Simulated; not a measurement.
Crystal: TiPd.

```
Pd Ti
1.0
     3.18000    0.00000    0.00000
     0.00000    3.18000    0.00000
     0.00000    0.00000    3.18000
Pd Ti
1 1
Direct
  0.00000 0.00000 0.00000
  0.50000 0.50000 0.50000
```

```yaml
Program: an electronic-structure code
Task: single point
Functional: PBE
Potentials_or_basis: built-in PAW
Cutoff: "420 eV (not typed: the program's choice for these potentials)"
k_mesh: 8 × 8 × 8
Occupations: fermi-dirac, width 0.05 eV
Spin: no spin polarisation
```

On this cell: pressure -0.5 GPa; largest force zero by symmetry; band gap on the k mesh none (metal or under the smearing width).

The same run follows on a disturbed copy (atoms moved at random, drawn with an rms of 0.05 Å):

```
Pd Ti
1.0
     3.18000    0.00000    0.00000
     0.00000    3.18000    0.00000
     0.00000    0.00000    3.18000
Pd Ti
1 1
Direct
  0.98753 0.00347 0.00229
  0.51128 0.49984 0.50092
```

What does the disturbed cell give?

The energy (extrapolated to zero smearing) moves by +4.6 meV/atom; pressure -0.2 GPa; largest force 0.238 eV/Å; band gap on the k mesh none (metal or under the smearing width).

Forces in eV/Å, atoms in the order of the input:
```
Pd   0.235 -0.036 -0.014
Ti  -0.234  0.036  0.014
```

Stress tensor (GPa, compression positive):
```
-0.33 -0.03 -0.01
-0.03 -0.15  0.00
-0.01  0.00 -0.15
```

Timing: of two timed runs behind this (PBE single point; inputs of 2 atoms), the shorter took 2.5 s of wall time and the longer 18 s, on one thread of Intel Xeon at 2.3 GHz. Launch command: `dft run input.yaml --threads 1 --pin off --max-ram 3584MiB --backend cpu --events-out ev --progress --plain --runs-dir out`. The hosts were shared with other jobs. The program was a development build.
